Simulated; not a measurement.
# InP (F-43m): notebook, part 2 of 2

Earlier steps stand in the parts before.

**4. Single point, PBE0, 23.66 Å³/atom (volume scaled by 0.94)**

input.yaml reads:

```yaml
crystal:
  lattice:
    - [0.0, 2.8706770916, 2.8706770916]
    - [2.8706770916, 0.0, 2.8706770916]
    - [2.8706770916, 2.8706770916, 0.0]
  atoms:
    - { symbol: In, position: [0.0, 0.0, 0.0] }
    - { symbol: P, position: [0.75, 0.75, 0.75] }
hamiltonian:
  xc: pbe0
  pseudopotentials: { kind: paw }
kpoints:
  mp_grid: { grid: [4, 4, 4] }
scf:
  occupations: { method: fermi_dirac, width: 0.05 }
output:
  forces: true
  stress: true
  eigenvalues: true
```

Started as:

```console
$ dft run input.yaml --threads 2 --pin off --max-ram 5632MiB --backend cpu --events-out ev --progress --plain --runs-dir out
```

Wall time 10 s (2 threads of Intel Xeon Platinum 8375C at 2.90GHz (Ice Lake), shared host); peak memory 0.69 GiB.

Results (log left out):

```
Free energy            : -6357.8196 eV
Pressure               : 7.0 GPa
Band gap on the k mesh : 2.58 eV, direct
```

Caveat: the k mesh is coarse (spacing up to 0.47 Å⁻¹), so the values aren't converged, least of all with exact exchange; spin-orbit coupling is left out, which moves the levels of the heavy elements; the PAW data sets come from PBE, with cores solved anew for the run's functional, which leaves a small shift of forces and pressure; the thresholds are loose for stress.

**5. Single point, PBE0, 24.16 Å³/atom (volume scaled by 0.96)**

input.yaml: that of step 4 with these lines changed.

```diff
@@ -2,5 +2,5 @@
   lattice:
-    - [0.0, 2.8706770916, 2.8706770916]
-    - [2.8706770916, 0.0, 2.8706770916]
-    - [2.8706770916, 2.8706770916, 0.0]
+    - [0.0, 2.8908937935, 2.8908937935]
+    - [2.8908937935, 0.0, 2.8908937935]
+    - [2.8908937935, 2.8908937935, 0.0]
   atoms:
```

Started as:

```console
$ dft run input.yaml --threads 2 --pin off --max-ram 5632MiB --backend cpu --events-out ev --progress --plain --runs-dir out
```

Wall time 11 s (2 threads of Intel Xeon Platinum 8375C at 2.90GHz (Ice Lake), shared host); peak memory 0.69 GiB.

The run converged. Its results:

```yaml
Free_energy: -6357.8571 eV
Pressure: 5.0 GPa
Band_gap_on_the_k_mesh: 2.46 eV, direct
```

Caveat: the k mesh is coarse (spacing up to 0.47 Å⁻¹), so the values aren't converged, least of all with exact exchange; spin-orbit coupling is left out, which moves the levels of the heavy elements; the PAW data sets come from PBE, with cores solved anew for the run's functional, which leaves a small shift of forces and pressure; the thresholds are loose for stress.

**6. Single point, PBE0, 24.66 Å³/atom (volume scaled by 0.98)**

input.yaml: that of step 5 with these lines changed.

```diff
@@ -2,5 +2,5 @@
   lattice:
-    - [0.0, 2.8908937935, 2.8908937935]
-    - [2.8908937935, 0.0, 2.8908937935]
-    - [2.8908937935, 2.8908937935, 0.0]
+    - [0.0, 2.9108316221, 2.9108316221]
+    - [2.9108316221, 0.0, 2.9108316221]
+    - [2.9108316221, 2.9108316221, 0.0]
   atoms:
```

Potentials or basis: built-in PAW.

Started as:

```console
$ dft run input.yaml --threads 2 --pin off --max-ram 5632MiB --backend cpu --events-out ev --progress --plain --runs-dir out
```

Run time: 9.6 s. Hardware: 2 threads of Intel Xeon Platinum 8375C at 2.90GHz (Ice Lake), shared host; peak memory 0.7 GiB.

It converged, with:

```yaml
Free_energy: -6357.8825 eV
Pressure: 3.1 GPa
Band_gap_on_the_k_mesh: 2.33 eV, direct
```

Caveat: the k mesh is coarse (spacing up to 0.47 Å⁻¹), so the values aren't converged, least of all with exact exchange; spin-orbit coupling is left out, which moves the levels of the heavy elements; the PAW data sets come from PBE, with cores solved anew for the run's functional, which leaves a small shift of forces and pressure; the thresholds are loose for stress.

**7. Single point, PBE0, 25.17 Å³/atom**

input.yaml: that of step 6 with these lines changed.

```diff
@@ -2,5 +2,5 @@
   lattice:
-    - [0.0, 2.9108316221, 2.9108316221]
-    - [2.9108316221, 0.0, 2.9108316221]
-    - [2.9108316221, 2.9108316221, 0.0]
+    - [0.0, 2.9305, 2.9305]
+    - [2.9305, 0.0, 2.9305]
+    - [2.9305, 2.9305, 0.0]
   atoms:
@@ -19 +19,5 @@
   eigenvalues: true
+  write_density: true
+  write_potential: true
+  elf: true
+  volumetric_format: npy
```

Started as:

```console
$ dft run input.yaml --threads 2 --pin off --max-ram 5632MiB --backend cpu --events-out ev --progress --plain --runs-dir out
```

Run time: 11 s. Hardware: 2 threads of Intel Xeon Platinum 8375C at 2.90GHz (Ice Lake), shared host; peak memory 0.7 GiB.

It converged, with:

| Property | Result |
| --- | --- |
| Free energy | -6357.8970 eV |
| Pressure | 1.5 GPa |
| Band gap on the k mesh | 2.20 eV, direct |

Caveat: the k mesh is coarse (spacing up to 0.46 Å⁻¹), so the values aren't converged, least of all with exact exchange; spin-orbit coupling is left out, which moves the levels of the heavy elements; the PAW data sets come from PBE, with cores solved anew for the run's functional, which leaves a small shift of forces and pressure; the thresholds are loose for stress.

**8. Single point, PBE0, 25.67 Å³/atom (volume scaled by 1.02)**

input.yaml reads:

```yaml
crystal:
  lattice:
    - [0.0, 2.9499078504, 2.9499078504]
    - [2.9499078504, 0.0, 2.9499078504]
    - [2.9499078504, 2.9499078504, 0.0]
  atoms:
    - { symbol: In, position: [0.0, 0.0, 0.0] }
    - { symbol: P, position: [0.75, 0.75, 0.75] }
hamiltonian:
  xc: pbe0
  pseudopotentials: { kind: paw }
kpoints:
  mp_grid: { grid: [4, 4, 4] }
scf:
  occupations: { method: fermi_dirac, width: 0.05 }
output:
  forces: true
  stress: true
  eigenvalues: true
```

Started as:

```console
$ dft run input.yaml --threads 2 --pin off --max-ram 5632MiB --backend cpu --events-out ev --progress --plain --runs-dir out
```

It took 15 s on 2 threads of Intel Xeon Platinum 8375C at 2.90GHz (Ice Lake), shared host; peak memory 0.7 GiB.

It converged, with:

```
Free energy            : -6357.9018 eV
Pressure               : 0.0 GPa
Band gap on the k mesh : 2.08 eV, direct
```

Caveat: the k mesh is coarse (spacing up to 0.46 Å⁻¹), so the values aren't converged, least of all with exact exchange; spin-orbit coupling is left out, which moves the levels of the heavy elements; the PAW data sets come from PBE, with cores solved anew for the run's functional, which leaves a small shift of forces and pressure; the thresholds are loose for stress.

**9. Single point, PBE0, 26.17 Å³/atom (volume scaled by 1.04)**

input.yaml: that of step 8 with these lines changed.

```diff
@@ -2,5 +2,5 @@
   lattice:
-    - [0.0, 2.9499078504, 2.9499078504]
-    - [2.9499078504, 0.0, 2.9499078504]
-    - [2.9499078504, 2.9499078504, 0.0]
+    - [0.0, 2.9690636329, 2.9690636329]
+    - [2.9690636329, 0.0, 2.9690636329]
+    - [2.9690636329, 2.9690636329, 0.0]
   atoms:
```

Potentials or basis: built-in PAW.

Started as:

```console
$ dft run input.yaml --threads 2 --pin off --max-ram 5632MiB --backend cpu --events-out ev --progress --plain --runs-dir out
```

It took 15 s on 2 threads of Intel Xeon Platinum 8375C at 2.90GHz (Ice Lake), shared host; peak memory 0.71 GiB.

It converged, with:

```
Free energy            : -6357.8978 eV
Pressure               : -1.3 GPa
Band gap on the k mesh : 1.95 eV, direct
```

Caveat: the k mesh is coarse (spacing up to 0.46 Å⁻¹), so the values aren't converged, least of all with exact exchange; spin-orbit coupling is left out, which moves the levels of the heavy elements; the PAW data sets come from PBE, with cores solved anew for the run's functional, which leaves a small shift of forces and pressure; the thresholds are loose for stress.

**10. Single point, PBE0, 26.68 Å³/atom (volume scaled by 1.06)**

input.yaml: that of step 9 with these lines changed.

```diff
@@ -2,5 +2,5 @@
   lattice:
-    - [0.0, 2.9690636329, 2.9690636329]
-    - [2.9690636329, 0.0, 2.9690636329]
-    - [2.9690636329, 2.9690636329, 0.0]
+    - [0.0, 2.9879753761, 2.9879753761]
+    - [2.9879753761, 0.0, 2.9879753761]
+    - [2.9879753761, 2.9879753761, 0.0]
   atoms:
@@ -19 +19,5 @@
   eigenvalues: true
+  write_density: true
+  write_potential: true
+  elf: true
+  volumetric_format: npy
```

Started as:

```console
$ dft run input.yaml --threads 2 --pin off --max-ram 5632MiB --backend cpu --events-out ev --progress --plain --runs-dir out
```

Run time: 11 s. Hardware: 2 threads of Intel Xeon Platinum 8375C at 2.90GHz (Ice Lake), shared host; peak memory 0.71 GiB.

Results (log left out):

```yaml
Free_energy: -6357.8859 eV
Pressure: -2.5 GPa
Band_gap_on_the_k_mesh: 1.83 eV, direct
```

Caveat: the k mesh is coarse (spacing up to 0.46 Å⁻¹), so the values aren't converged, least of all with exact exchange; spin-orbit coupling is left out, which moves the levels of the heavy elements; the PAW data sets come from PBE, with cores solved anew for the run's functional, which leaves a small shift of forces and pressure; the thresholds are loose for stress.

**11. Equation of state, PBE0**

This step only gathers the single runs of the series.

What came out:

```
Equilibrium volume                      : 25.68 Å³/atom
Bulk modulus                            : 71 GPa
Pressure derivative of the bulk modulus : 4.5
```

Energy against volume, from the lowest point:
| volume (Å³/atom) | energy (meV/atom) |
| --- | --- |
| 23.657 | 41.10 |
| 24.160 | 22.32 |
| 24.663 | 9.65 |
| 25.167 | 2.39 |
| 25.670 | 0.00 |
| 26.173 | 2.00 |
| 26.677 | 7.92 |

Caveat: the k mesh is coarse (spacing up to 0.46 Å⁻¹), so the values aren't converged, least of all with exact exchange; the PAW data sets were made with another functional, which shifts forces and pressure a little.

**12. Comparison with measurements**

Step 3. Against the measured gap of InP, 1.4236 eV (direct; 1.6 K; a printed reference work, data compilation), the calculated 2.15 eV is off by +0.72 eV. Spin-orbit coupling on In is left out. The value is that of PBE0, without temperature or zero-point motion.
